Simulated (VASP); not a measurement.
# Settings for BeTe: self-consistent run

BeTe, Imm2 (no. 44), 2 atoms in the cell. AM05; PAW potentials Te, Be (PBE set). VASP 6.6.1. The cell is changed on purpose: last atom moved by 0.04 Å along z, cell strained by +1.0% along z.

Wanted: energy within 2 meV/atom.

What the run is for: energy.

Caution: the series after EDIFF ran at its loose choice, so their scatter is partly unfinished convergence.

POSCAR:
```
BeTe
1.0
    0.0000000000      2.7700000000      2.7977000000
    2.7700000000      0.0000000000      2.7977000000
    2.7700000000      2.7700000000      0.0000000000
Te Be
1 1
Direct
    0.7500000000      0.7500000000      0.7500000000
    0.0072202200      0.0072202200     -0.0072202200
```

The series start from Plane-wave cutoff (eV): 320; k-point mesh: 7 × 7 × 7; Precision mode (PREC): Accurate; Electronic threshold (eV): 1e-6; Bands in all (NBANDS): 14; Aspherical gradient terms in the spheres (LASPH): yes; Electronic algorithm: ALGO=Normal; Use of symmetry (ISYM): defaults; Delay and inner steps: defaults. Each series keeps the choices made before it, and each single choice may use up half of a tolerance.

## Plane-wave cutoff (eV)

| Plane-wave cutoff (eV) | Energy less reference (meV/atom) | SCF iterations | Time (s) |
|---|---|---|---|
| 200 | 7.4 | 13 | 7.3 |
| 250 | 1.3 | 13 | 8.4 |
| 290 | 0.8 | 13 | 9.4 |
| 320 | 0.7 | 13 | 9.5 |
| 380 | 0.4 | 13 | 17 |
| 440 | 0.2 | 13 | 17 |
| 520 | 0.0 | 13 | 23 |
| 650 (reference) | 0.0 | 13 | 32 |

Chosen: 290, the loosest value from which every tighter one stays within half of the tolerance.

## k-point mesh

| k-point mesh | Energy less reference (meV/atom) | SCF iterations |
|---|---|---|
| 2 × 2 × 2 | 903.4 | 13 |
| 3 × 3 × 3 | 174.3 | 13 |
| 4 × 4 × 4 | 42.8 | 13 |
| 5 × 5 × 5 | 11.9 | 13 |
| 6 × 6 × 6 | 3.6 | 13 |
| 7 × 7 × 7 | 1.1 | 13 |
| 9 × 9 × 9 | 0.1 | 13 |
| 11 × 11 × 11 | 0.0 | 13 |
| 14 × 14 × 14 (reference) | 0.0 | 13 |

Chosen: 9 × 9 × 9.

## Precision mode (PREC)

| Precision mode (PREC) | Energy less reference (meV/atom) | SCF iterations | Time (s) |
|---|---|---|---|
| SingleN | -0.5 | 13 | 8.5 |
| Normal | 0.0 | 13 | 8.9 |
| Accurate (reference) | 0.0 | 13 | 18 |

Chosen: SingleN.

## Electronic threshold (eV)

| Electronic threshold (eV) | Energy less reference (meV/atom) | SCF iterations |
|---|---|---|
| 0.001 | 0.2 | 8 |
| 0.0001 | 0.0 | 10 |
| 1e-5 | 0.0 | 11 |
| 1e-6 | 0.0 | 13 |
| 1e-7 | 0.0 | 13 |
| 1e-8 (reference) | 0.0 | 16 |

Chosen: 0.001.

## Bands in all (NBANDS)

| Bands in all (NBANDS) | Energy less reference (meV/atom) | SCF iterations | Time (s) |
|---|---|---|---|
| 5 | 0.1 | 8 | 3.0 |
| 6 | 0.1 | 8 | 3.5 |
| 8 | 0.1 | 8 | 4.5 |
| 10 | 0.1 | 8 | 5.1 |
| 14 | 0.1 | 8 | 6.7 |
| 24 (reference) | 0.0 | 9 | 11 |

Chosen: 5.

## Aspherical gradient terms in the spheres (LASPH)

| Aspherical gradient terms in the spheres (LASPH) | Energy less reference (meV/atom) | SCF iterations | Time (s) |
|---|---|---|---|
| no | 0.7 | 8 | 2.5 |
| yes (reference) | 0.0 | 8 | 3.0 |

Chosen: no.

## Electronic algorithm

| Electronic algorithm | Energy less reference (meV/atom) | SCF iterations | Time (s) |
|---|---|---|---|
| ALGO=Normal | 0.0 | 8 | 2.5 |
| ALGO=Fast | -0.2 | 10 | 2.6 |
| ALGO=VeryFast | 0.0 | 15 | 3.4 |
| ALGO=All ISEARCH=1 | 0.0 | 9 | 2.6 |
| ALGO=All ISEARCH=0 | 0.0 | 9 | 2.4 |
| ALGO=Damped TIME=0.4 | 0.0 | 14 | 3.4 |
| ALGO=Damped TIME=0.1 | 0.3 | 21 | 4.3 |
| ALGO=Old Fast | 0.0 | 8 | 2.6 |

Chosen: ALGO=Normal; no other choice that stays within half of the tolerance saves 30 % of the time.

## Use of symmetry (ISYM)

| Use of symmetry (ISYM) | Energy less reference (meV/atom) | SCF iterations | Time (s) |
|---|---|---|---|
| defaults | 0.0 | 8 | 2.5 |
| ISYM=1 | 0.0 | 8 | 2.4 |
| ISYM=0 | 0.0 | 8 | 6.2 |
| ISYM=-1 | 0.0 | 8 | 10 |

Chosen: defaults.

## Delay and inner steps

| Delay and inner steps | Energy less reference (meV/atom) | SCF iterations | Time (s) |
|---|---|---|---|
| defaults | 0.0 | 8 | 2.5 |
| NELMDL=-2 | 0.0 | 6 | 2.0 |
| NELMDL=-8 | 0.0 | 11 | 2.5 |
| NELMDL=-12 | 0.0 | 15 | 3.1 |
| NRMM=2 | 0.0 | 8 | 2.0 |
| NRMM=6 | 0.0 | 8 | 2.5 |
| WEIMIN=0.001 | 0.0 | 8 | 2.3 |

Chosen: NELMDL=-2; it saves 0.5 s of 2.5.

## All choices together

| Input | Energy less reference (meV/atom) |
|---|---|
| the program's defaults (naive) | 45.1 |
| chosen settings | 1.4 |
| reference settings throughout | 0.0 |

The tolerance is met.

## The input

INCAR:
```
GGA      = AM             # functional
ISMEAR   = 0              # smearing method
SIGMA    = 0.03           # smearing width, eV
LWAVE    = False          # write WAVECAR
LCHARG   = False          # write CHGCAR
ISIF     = 2              # what is computed and relaxed
PREC     = SingleN        # precision mode
LASPH    = False          # aspherical terms in the spheres
LREAL    = False          # projectors in reciprocal space
ALGO     = Normal         # electronic algorithm
EDIFF    = 0.001          # SCF threshold, eV
NELM     = 120            # most SCF steps
GGA_COMPAT= False        
ENCUT    = 290            # plane-wave cutoff, eV
EFERMI   = MIDGAP       
NBANDS   = 5              # bands
NELMDL   = -2            
```

KPOINTS:
```
Automatic mesh
0
Gamma
  9 9 9
  0 0 0
```

Commands:
```
cat potpaw_PBE.64/Te/POTCAR potpaw_PBE.64/Be/POTCAR > POTCAR
mpirun -np 1 vasp_std > vasp.out
```

The chosen input took VASP 6.6.1 2.0 s on 1 core (Intel Xeon Platinum 8488C (Sapphire Rapids)), a shared host.

## An input that fails: damping step far too long

The electronic loop stops at its limit of 53 steps.

Changes against the starting input:
```
- ALGO = Normal
- NELM = 120
+ ALGO = Damped
+ NELM = 53
+ TIME = 2.0
```
